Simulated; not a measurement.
## SrTl, one cell by several methods

```
CELL_PARAMETERS angstrom
4.03200 0.00000 0.00000
0.00000 4.03200 0.00000
0.00000 0.00000 4.03200
ATOMIC_POSITIONS crystal
Sr 0.00000 0.00000 0.00000
Tl 0.50000 0.50000 0.50000
```

Atoms are numbered in the order listed.

The cell is COD entry 1540774, as deposited and not checked against the literature; nothing was relaxed. It is an old determination, and later ones may differ.

Spin–orbit coupling is left out, though it moves levels of the heavy atoms by tenths of an eV or more.

Levels of theory: DFT, r2SCAN, PAW with the program's default frozen-core files, scalar-relativistic; DFT, r2SCAN, all-electron LAPW, scalar-relativistic.

For PAW: a Γ-centred 8×8×8 k mesh, Fermi–Dirac smearing of 0.05 eV, cutoff 500 eV, no spin polarisation; the PAW files were made with PBE, and the program remakes their frozen cores for this functional. LAPW targets a basis error of 0.5 meV/atom. The runs share mesh, smearing and spin set-up. Plane-wave (PAW) pressures include the program's estimate of the Pulay term.

Stress and pressure are positive in compression.

Levels count from the Fermi level.

```json
{"quantity": "pressure (GPa)", "PAW": "0.75", "LAPW": "0.74"}
{"quantity": "highest filled level at M (eV)", "PAW": "-0.963", "LAPW": "-0.963"}
{"quantity": "lowest empty level at M (eV)", "PAW": "1.363", "LAPW": "1.363"}
{"quantity": "highest filled level at R (eV)", "PAW": "-1.558", "LAPW": "-1.558"}
{"quantity": "lowest empty level at R (eV)", "PAW": "4.806", "LAPW": "4.807"}
```

Timing: of two timed runs behind this (inputs of 2 atoms), the shorter took 11 s of wall time and the longer 24 s, on one thread of Arm Neoverse V1. Launch command: `dft run input.yaml --threads 1 --pin off --max-ram 2048MiB --backend cpu --events-out ev --progress --plain --runs-dir out`. The hosts were shared, and the program was a development build.
